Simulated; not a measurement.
## ZrOs under strains and displacements

The calculation used an electronic-structure code, DFT PBE, scalar-relativistic, plane waves, PAW.

Settings: cutoff 420 eV, Γ-centred mesh 12×12×12 on the computed 2-atom cell, Gaussian smearing of 0.10 eV; no spin polarisation.

Reference cell:

```
CELL_PARAMETERS angstrom
3.26300 0.00000 0.00000
0.00000 3.26300 0.00000
0.00000 0.00000 3.26300
ATOMIC_POSITIONS crystal
Zr 0.50000 0.50000 0.50000
Os 0.00000 0.00000 0.00000
```

Each variant moves atoms of this cell by the vectors given, if any (Å), and then applies a symmetric strain (tensor components, Cartesian axes). The reference cell isn't relaxed at this level. Energies are per atom at zero smearing, counted from the lowest variant. Pressure is positive in compression.

1. strain (xx yy zz yz xz xy, %) 3.55 4.44 3.55 0.07 2.00 -0.07; moves: Zr1 (-0.041, -0.014, 0.041); Os2 (0.041, 0.014, -0.041)
2. strain (xx yy zz yz xz xy, %) 2.21 2.38 3.05 0.49 0.32 0.42; moves: Zr1 (-0.078, -0.061, 0.009); Os2 (0.078, 0.061, -0.009)
3. strain (xx yy zz yz xz xy, %) -4.61 -3.11 -3.11 0.00 0.00 0.00
4. no strain; moves: Zr1 (-0.026, 0.191, -0.116)
5. strain (xx yy zz yz xz xy, %) -2.41 -0.20 -1.85 2.00 -0.64 0.02; moves: Zr1 (-0.041, 0.011, 0.043); Os2 (0.041, -0.011, -0.043)
6. strain (xx yy zz yz xz xy, %) 2.06 -0.94 2.06 -0.41 -0.90 -0.41
7. strain (xx yy zz yz xz xy, %) 0.23 0.23 0.23 6.00 6.00 -6.00

| result | ΔE (meV/atom) | P (GPa) | largest force (eV/Å) |
| --- | --- | --- | --- |
| A | 310.3 | 12.06 | 0.00 |
| B | 108.8 | -15.28 | 0.60 |
| C | 90.9 | 7.33 | 1.81 |
| D | 80.7 | 16.22 | 1.06 |
| E | 0.0 | -2.68 | 0.00 |
| F | 81.9 | -8.37 | 1.12 |
| G | 196.1 | 34.74 | 0.00 |

Task: Which variant gave which result?

Result: A is 7, B is 1, C is 4, D is 5, E is 6, F is 2, G is 3. The pressure falls as the cell grows: from the smallest volume to the largest the variants are 3, 5, 7, 4, 6, 2, 1.

Spin–orbit coupling is left out, which can shift energies with elements as heavy as these.

Time and hardware: 7 timed runs behind this (PBE single point; inputs of 2 atoms) took 2.7 to 22 s of wall time each (median 12 s), on one thread (processor not recorded). Launch command: `dft run input.yaml --threads 1 --pin off --max-ram 1331MiB --backend cpu --events-out ev --progress --plain --runs-dir out`. The program was a development build.
